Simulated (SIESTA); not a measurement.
K2PtC2 in SIESTA: convergence with basis size

The system is K2PtC2.

```
CELL_PARAMETERS angstrom
5.13834 0.00000 0.00000
-2.56917 4.44993 0.00000
0.00000 0.00000 5.19454
ATOMIC_POSITIONS crystal
Pt 0.00622 0.99789 0.50563
K 0.66731 0.33715 0.22029
K 0.33714 0.66478 0.77738
C 0.99564 0.99638 0.12720
C 0.99031 0.99471 0.88303
```

The cell comes from a database or a generator and needn't be the stable form of this composition.

The cell isn't the ideal one: atoms moved at random, drawn with an rms of 0.05 Å.

| Property | Result |
| --- | --- |
| Program | SIESTA 5.4.2 |
| Task | single point |
| Functional | LDA |
| Potentials or basis | PseudoDojo 0.4 standard (LDA files) |
| Basis | SZ (energy shift 0.002 Ry; radii capped at 9.5 bohr) |
| Grid cutoff | 800 Ry |
| Energy shift | 0.002 Ry |
| k mesh | 4 × 4 × 4 |
| Occupations | fermi-dirac, width 0.05 eV |
| Spin | no spin polarisation |

These are the settings of the first run; the series varies basis size, with any setting tied to it.

Hardware: 1 thread of Arm Neoverse V1, on a shared host.

| basis size | energy less the tightest run, at zero smearing (meV/atom) | pressure (GPa) | largest force (eV/Å) | SCF cycles | CPU time (s) | peak memory (GiB) |
| --- | --- | --- | --- | --- | --- | --- |
| SZ | 807.01 | 1.75 | 5.422 | 11 | 19 | 0.3 |
| SZP | 179.51 | -0.31 | 3.045 | 12 | 89 | 0.51 |
| DZ | 295.41 | 0.75 | 2.564 | 12 | 28 | 0.33 |
| DZP | 24.07 | -0.29 | 2.285 | 12 | 110 | 0.54 |
| DZDP | 30.36 | -0.42 | 2.175 | 12 | 170 | 0.64 |
| TZP | 1.35 | -0.49 | 2.153 | 12 | 130 | 0.59 |
| TZDP | 9.10 | -0.60 | 2.215 | 12 | 210 | 0.69 |
| TZTP | 0.00 | -0.70 | 2.217 | 12 | 320 | 0.81 |

Against the tightest run, the pressure stays within 0.1 GPa from TZDP on; the largest force stays within 0.005 eV/Å from TZDP on. Not settled before the last step: the energy (to 1 meV/atom). The tightest run that finished is the yardstick and may itself not be fully converged.

Caveat, for the tightest run too: semicore shells carry a single zeta, which can move pressures by several GPa and volumes by a few percent; the basis of atomic orbitals isn't converged, which shifts pressures, moduli and gaps.
